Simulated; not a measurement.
The cell comes from COD entry 1538111, which wasn't checked; take it as a given geometry.

NbIr₃: DFT, LDA, PAW with the program's default frozen-core files, scalar-relativistic.

Command: `dft run input.yaml --threads 1 --pin off --max-ram 4096MiB --backend cpu --events-out ev --progress --plain --runs-dir out` The run took 28 s on 1 thread of Arm Neoverse V2 (shared host), peak memory 0.43 GiB.

```yaml
crystal:
  lattice:
    - [3.89, 0.0, 0.0]
    - [0.0, 3.89, 0.0]
    - [0.0, 0.0, 3.89]
  atoms:
    - { symbol: Nb, position: [0.0, 0.0, 0.0] }
    - { symbol: Ir, position: [0.0, 0.5, 0.5] }
    - { symbol: Ir, position: [0.5, 0.0, 0.5] }
    - { symbol: Ir, position: [0.5, 0.5, 0.0] }
kpoints:
  mp_grid: { grid: [9, 9, 9] }
  band_path:
    path:
      - [0.0, 0.0, 0.0]
      - [0.0, 0.5, 0.0]
      - [0.5, 0.5, 0.0]
      - [0.0, 0.0, 0.0]
      - [0.5, 0.5, 0.5]
      - [0.0, 0.5, 0.0]
      - [0.5, 0.5, 0.5]
      - [0.5, 0.5, 0.0]
    npoints: 14
scf:
  occupations: { method: fermi_dirac, width: 0.03 }
hamiltonian:
  xc: lda
  pseudopotentials: { kind: paw }
output:
  forces: true
  stress: true
  eigenvalues: true
  efg: { contact_densities: true }
  populations: true
  bader: true
  dos: { projected: true, de: 0.2, e_range: [-14, 8] }
  write_density: true
  write_potential: true
  elf: true
  volumetric_format: npy
```

Output:

```
Nb, Ir: output.efg is read without spin–orbit coupling, which moves field gradients at and beside such atoms by some per cent and up to a factor of two; PAW files take it under magnetization.noncollinear and magnetization.spin_orbit
Engine: dft
Pseudopotentials: kind: paw
Pseudopotential: Nb, paw, valence charge 13, recommended cutoff 420 eV (normal)
Pseudopotential: Ir, paw, valence charge 17, recommended cutoff 420 eV (normal)
Functional definition: SPW92
  exchange = slater_x
  correlation = pw_c
Crystal: 4 atoms, lattice volume = 58.864 Å³
Basis set: ecut = 420 eV, 1189 PW (Γ)
Bands: 39, of which v1, the nominal top of the filled ones, is band 32 counted from 1 (31 counted from 0)
Symmetry: 48 space group operations
Space group: Pm-3m (ITA 221), of the structure as read, at distance tolerance 3.9e-5 Å
k-points: 35 of 729
Non-local potential: Nb, projectors of the file, l = 0: 3, l = 1: 2, l = 2: 2, l = 3: 1
Non-local potential: Ir, projectors of the file, l = 0: 3, l = 1: 2, l = 2: 2, l = 3: 1
PAW form: soft (Blöchl's): semilocal exchange-correlation on the pseudo side does not see the compensation charge
PAW frozen core: Nb, regenerated for the run's functional, and the local potential with it (the file was generated under x = pbe(κ = 0.804, μ = 0.2195149727645171), c = pbe(β = 0.06672455060314922))
PAW frozen core: Ir, regenerated for the run's functional, and the local potential with it (the file was generated under x = pbe(κ = 0.804, μ = 0.2195149727645171), c = pbe(β = 0.06672455060314922))
PAW one-centre angular grid: Nb, 590 points (default); XC on 64 Gauss nodes
PAW one-centre angular grid: Ir, 590 points (default); XC on 64 Gauss nodes
Initial density: superposition of atomic densities (neutral atoms: chi_scale 0, normalization atom), corrected by the library's trained network
Initial wavefunctions: pseudopotential atomic-orbital guess
Functional: x = slater, c = lda
SCF iter   1: F=—  HF=-39435.273679 eV  |F-HF|=—  |Δ(HF+E_count)|=         —  Δρ=9.69e-3  dr2=8.57e-2  ethr=1.77e-3  ⟨swp⟩=6.0  Hψ=4531  notcnv=0
preconditioner: auto → Kerker (q_TF=auto, 2.767 Å⁻¹)  [metal: Δε(μ)=0.011 eV  Ē_g=6.224 eV  σ=0.030 eV  W_gap=0.09  n_scr=18 (ndim 8)  ℏωp=27.4 eV  f_vac=0.000  D(μ)=1.08/eV (n_scr^D=6)]
SCF iter   2: F=—  HF=-39435.267857 eV  |F-HF|=—  |Δ(HF+E_count)|=   5.82e-3  Δρ=5.35e-3  dr2=2.72e-2  ethr=1.34e-4  ⟨swp⟩=1.3  Hψ=1663  notcnv=0  defer=16
SCF iter   3: F=—  HF=-39435.264329 eV  |F-HF|=—  |Δ(HF+E_count)|=   3.53e-3  Δρ=5.26e-4  dr2=2.31e-4  ethr=4.26e-5  ⟨swp⟩=2.0  Hψ=1701  notcnv=0  defer=34
SCF iter   4: F=—  HF=-39435.264312 eV  |F-HF|=—  |Δ(HF+E_count)|=   1.73e-5  Δρ=9.01e-5  dr2=4.01e-6  ethr=3.61e-7  ⟨swp⟩=2.0  Hψ=1815  notcnv=0  defer=34
SCF iter   5: F=—  HF=-39435.264311 eV  |F-HF|=—  |Δ(HF+E_count)|=   8.19e-7  Δρ=1.95e-5  dr2=4.22e-7  ethr=6.26e-9  ⟨swp⟩=2.0  Hψ=2296  notcnv=0  defer=34
SCF iter   6: F=-39435.264311 eV  HF=-39435.264311 eV  |F-HF|=5.73e-9  |Δ(HF+E_count)|=   8.75e-8  Δρ=4.08e-6  dr2=1.10e-8  ethr=1.56e-10  ⟨swp⟩=10.9  Hψ=7707  notcnv=0
SCF 1 converged in 6 iterations: F = -39435.264311 eV  dr2 = 1.10e-8
  greatest PAW one-centre occupation: 1.000 electrons in one spin orbital (limit 2), on the Ir atom at site 3 (counted from 0), in its partial waves of l = 0
NSCF: frozen V_eff on 99 k-points
SCF converged after 6 iterations
Free energy (F): -39435.264311 eV
Harris-Foulkes:  -39435.264311 eV  (|F-HF|=5.73e-9)
Internal energy: -39435.260535 eV  (E = F + TS)
E sigma→0 (E₀):  -39435.262423 eV
Entropy (-TS):   -0.003776 eV (-0.944 meV/atom)
Fermi energy:    23.739430 eV
--- Per-component energies (eV) ---
  E_band       = -339.442453
  E_kinetic    = 2267.119550
  E_local      = -4023.135156  (includes V_loc(G=0)·N_el)
  E_nonlocal   = 361.163718
  E_hartree    = 1497.924296
  E_xc         = -976.112114
  E_vxc        = -1115.420511  (∫ρ·V_xc dr)
  E_paw        = -29824.229349  (= ΣΔE_a)
  E_vpaw       = -825.020624  (= ΣTr[D̂ρ^β])
  E_aug_tail   = 0.000133  (compensation charges beyond the density's cutoff)
  E_ewald      = -8739.652114
  E_core_change = 1.660501  (= ΣΔE_core)
  E_smearing   = -0.003776  (= −TS)
  E_closure    = 0.000000  (closes the sum)
  Σ components = -39435.264311   (vs F -39435.264311, Δ=0.00e0)
--- Forces (eV/Å), atoms counted from 1 ---
  atom   1  Nb     0.00000000    -0.00000000     0.00000000
  atom   2  Ir     0.00000000     0.00000000     0.00000000
  atom   3  Ir     0.00000000    -0.00000000    -0.00000000
  atom   4  Ir     0.00000000     0.00000000    -0.00000000
  max |Σ_I F_I| component: 1.29e-28 eV/Å
--- Stress (GPa, compression-positive) ---
       -7.663526       0.000000       0.000000
        0.000000      -7.663526       0.000000
        0.000000       0.000000      -7.663526
  P = ⅓ Tr σ = -7.6635 GPa (-76.635 kbar)
--- PAW observables at the nuclei: V_zz in 10²¹ V/m², potentials from the cell's mean, atoms counted from 1 ---
  atom   1  Nb V_zz =    +0.000000   η = 0.0000   by run symmetry: forbidden
            electrostatic potential = -6153.216311 V   contact ρ = 538589.495267 e/Å³
  atom   2  Ir V_zz =    -1.280351   η = 0.0000   by run symmetry: allowed
            electrostatic potential = -15796.069304 V   contact ρ = 11123809.251924 e/Å³
  atom   3  Ir V_zz =    -1.280351   η = 0.0000   by run symmetry: allowed
            electrostatic potential = -15796.069304 V   contact ρ = 11123809.251924 e/Å³
  atom   4  Ir V_zz =    -1.280351   η = 0.0000   by run symmetry: allowed
            electrostatic potential = -15796.069304 V   contact ρ = 11123809.251924 e/Å³
--- Band table (eV; the first three rows and the last of 35) ---
  k-point 0: bands = ["-68.7153", "-68.6604", "-68.6604", "-31.5370", "-25.7380", "-25.7380", "-25.7380", "-25.4581", "-25.4581", "-25.4581", "-25.2675", "-25.2675", "-25.2675", "-7.6577", "-7.6577", "-7.6577", "13.8722", "16.6427", "16.6427", "16.8885", "17.2805", "17.2805", "17.2805", "20.7827", "20.7827", "20.7827", "23.3197", "23.3197", "24.7794", "25.3974", "25.3974", "25.3974", "26.2733", "26.2733", "26.2733", "26.7814", "26.7814", "27.9341", "27.9341"]
  k-point 1: bands = ["-68.7138", "-68.6619", "-68.6604", "-31.5376", "-25.7298", "-25.7298", "-25.7239", "-25.4605", "-25.4605", "-25.4589", "-25.2817", "-25.2734", "-25.2734", "-7.6682", "-7.6599", "-7.6599", "14.0542", "16.7478", "16.7917", "17.0068", "17.3564", "17.4083", "17.4083", "20.6447", "20.8770", "20.8770", "23.1499", "23.3531", "24.3768", "24.3768", "24.5828", "25.3980", "25.3982", "26.4237", "26.4237", "26.6354", "26.7441", "27.9234", "28.5214"]
  k-point 2: bands = ["-68.7097", "-68.6660", "-68.6604", "-31.5391", "-25.7074", "-25.7074", "-25.6837", "-25.4682", "-25.4682", "-25.4608", "-25.3223", "-25.2885", "-25.2885", "-7.6949", "-7.6654", "-7.6654", "14.5791", "17.0084", "17.2165", "17.3461", "17.5783", "17.7873", "17.7873", "20.2703", "21.1396", "21.1396", "22.6765", "22.9787", "22.9787", "23.4153", "23.8313", "24.0164", "25.3997", "25.7623", "25.7623", "26.2171", "26.2936", "27.8992", "29.9503"]
  k-point 34: bands = ["-68.6796", "-68.6780", "-68.6780", "-31.5324", "-25.8587", "-25.6997", "-25.6997", "-25.6995", "-25.3056", "-25.3056", "-25.3021", "-25.2813", "-25.2813", "-7.6915", "-7.6874", "-7.6874", "16.4468", "16.5363", "16.5363", "17.4114", "20.0895", "20.0895", "20.2356", "20.6228", "20.8090", "20.8090", "21.2455", "21.2455", "22.8484", "23.3762", "23.3762", "23.7857", "24.8400", "25.2671", "25.2671", "26.4809", "26.4809", "26.9104", "27.1372"]
--- Löwdin populations: 4 sites ---
  site symbol       q [e]
     0     Nb     13.1404
     1     Ir     16.7419
     2     Ir     16.7419
     3     Ir     16.7419
  spilling = 0.009903 (of n_electrons = 64.000000)
--- Bader charges: 4 sites ---
  site symbol  charge [e]  shift [e]
     0     Nb      1.5118     0.0012
     1     Ir     -0.5039     0.0004
     2     Ir     -0.5039     0.0004
     3     Ir     -0.5039     0.0004
  estimated error of the sums over rays = 1.8e-4 e
```

populations.tsv:

```
# site	symbol	l	j	q
# orbitals = lowdin
# n_electrons = 64.000000
# spilling = 0.009903
0	Nb	0_4S	-	1.944516
0	Nb	0_5S	-	0.921855
0	Nb	1_4P	-	5.991379
0	Nb	2_4D	-	4.282666
1	Ir	0_5S	-	1.980259
1	Ir	0_6S	-	0.900773
1	Ir	1_5P	-	5.992873
1	Ir	2_5D	-	7.868035
2	Ir	0_5S	-	1.980259
2	Ir	0_6S	-	0.900773
2	Ir	1_5P	-	5.992873
2	Ir	2_5D	-	7.868035
3	Ir	0_5S	-	1.980259
3	Ir	0_6S	-	0.900773
3	Ir	1_5P	-	5.992873
3	Ir	2_5D	-	7.868035
```

bader_charges.tsv:

```
# site	symbol	x_ang	y_ang	z_ang	partial_charge_e	electrons	volume_ang3	relative_density_drop	shared_charge_e	partial_wave_shift_e
# quadrature_error_electrons = 1.8e-4
0	Nb	0.0000	0.0000	0.0000	1.51178	39.48822	11.27	-	1.51178	0.00121
1	Ir	0.0000	1.9450	1.9450	-0.50393	77.50393	15.86	-	-0.50393	0.00040
2	Ir	1.9450	0.0000	1.9450	-0.50393	77.50393	15.86	-	-0.50393	0.00040
3	Ir	1.9450	1.9450	0.0000	-0.50393	77.50393	15.86	-	-0.50393	0.00040
```
